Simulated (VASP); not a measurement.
A run of VASP 6.6.1 is set up as follows.

Contents of INCAR:

```
PREC = Accurate
ENCUT = 520
EDIFF = 1E-7
ISMEAR = -1
SIGMA = 0.05
LREAL = False
LASPH = True
NELM = 80
ALGO = Normal
ISIF = 2
LWAVE = False
LCHARG = False
GGA = PS
NBANDS = 18
```

Contents of KPOINTS:

```
regular mesh
0
Gamma
  10 10 10
```

Contents of POSCAR:

```
BaO2
1.0
   -1.9008000000      1.9008000000      3.3893000000
    1.9008000000     -1.9008000000      3.3893000000
    1.9008000000      1.9008000000     -3.3893000000
Ba O
1 2
Direct
    0.0000000000      0.0000000000      0.0000000000
    0.6093000000      0.6093000000      0.0000000000
    0.3907000000      0.3907000000      0.0000000000
```

Potentials or basis: VASP PAW PBE potentials, release 64 (Ba_sv, O).

Run with:

```bash
$ cat potpaw_PBE.64/Ba_sv/POTCAR potpaw_PBE.64/O/POTCAR > POTCAR
$ mpirun -np 1 vasp_std > vasp.out
```

Q: What does it give for the band gap on the k mesh?

A: 1.99 eV, direct.

Q: Estimate the pressure.

A: 0.5 GPa.

Q: Predict the largest force.

A: 0.033 eV/Å.

Forces in eV/Å, atoms in the order of the input:
```
Ba   0.000  0.000  0.000
O    0.000  0.000 -0.033
O    0.000  0.000  0.033
```

Caveat: the PAW data sets were made with another functional, which shifts forces and pressure a little; spin-orbit coupling is left out, which moves the levels of the heavy elements. A k mesh can miss the band edges.

Time and hardware: the PBEsol single point behind this (3 atoms in its input) took 41 s of wall time on one MPI rank of Intel Xeon Platinum 8488C (Sapphire Rapids). The host was shared with other jobs.
